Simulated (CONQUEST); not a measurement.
Crystal: MnSe.

```
CELL_PARAMETERS angstrom
3.86687 0.00000 0.00000
0.00000 3.86687 0.00000
0.00000 0.00000 5.46858
ATOMIC_POSITIONS crystal
Se 0.00000 0.00000 0.50000
Se 0.50000 0.50000 0.00000
Mn 0.00000 0.00000 0.00000
Mn 0.50000 0.50000 0.50000
```

The cell is a database's computed one.

- Program: CONQUEST 1.3
- Task: single point
- Functional: PBE
- Potentials or basis: PseudoDojo NC PBE, DZP, grid cutoff 150 Ha
- k mesh: 6 × 6 × 4
- Occupations: fermi-dirac, width 0.05 eV
- Spin: collinear spin, ferromagnetic start
- Starting moments: [0.0, 0.0, 4.0, 4.0] μB

On this cell: pressure -0.5 GPa; largest force zero by symmetry; net moment 9.56 μB per cell; site moments Se +0.06; Mn +4.72 μB; band gap on the k mesh none (metal or under the smearing width).

The same run follows on a disturbed copy (atoms moved at random, drawn with an rms of 0.05 Å):

```
CELL_PARAMETERS angstrom
3.86687 0.00000 0.00000
0.00000 3.86687 0.00000
0.00000 0.00000 5.46858
ATOMIC_POSITIONS crystal
Se 0.01296 0.99939 0.49245
Se 0.51296 0.49939 0.99245
Mn 0.49024 0.49393 0.50709
Mn 0.99024 0.99393 0.00709
```

Problem. What changes?

Solution. The energy (extrapolated to zero smearing) moves by +9.4 meV/atom; pressure 0.1 GPa; largest force 0.313 eV/Å; net moment 9.58 μB per cell; site moments Se +0.06; Mn +4.73 μB; band gap on the k mesh none (metal or under the smearing width).

Forces on the atoms (eV/Å):
```
Se  -0.228 -0.059  0.206
Se  -0.228 -0.059  0.206
Mn   0.226  0.059 -0.198
Mn   0.226  0.059 -0.198
```

The forces don't sum to zero, so they hold noise of the program's grid.

Caveats: moments can come out somewhat high in this basis; the basis of atomic orbitals isn't converged, which shifts pressures, moduli and gaps; semilocal functionals often make such compounds metallic where correlation or magnetic order opens a gap, which also shifts bond lengths; only a ferromagnetic start was run, and an antiferromagnetic order may lie lower in energy.

Two timed runs behind this (PBE single point) needed 1.8 min of wall time each, on one thread of Intel Xeon Platinum 8488C (Sapphire Rapids). Launch command: `OMP_NUM_THREADS=1 Conquest`. The hosts were shared with other jobs, which can slow a run.
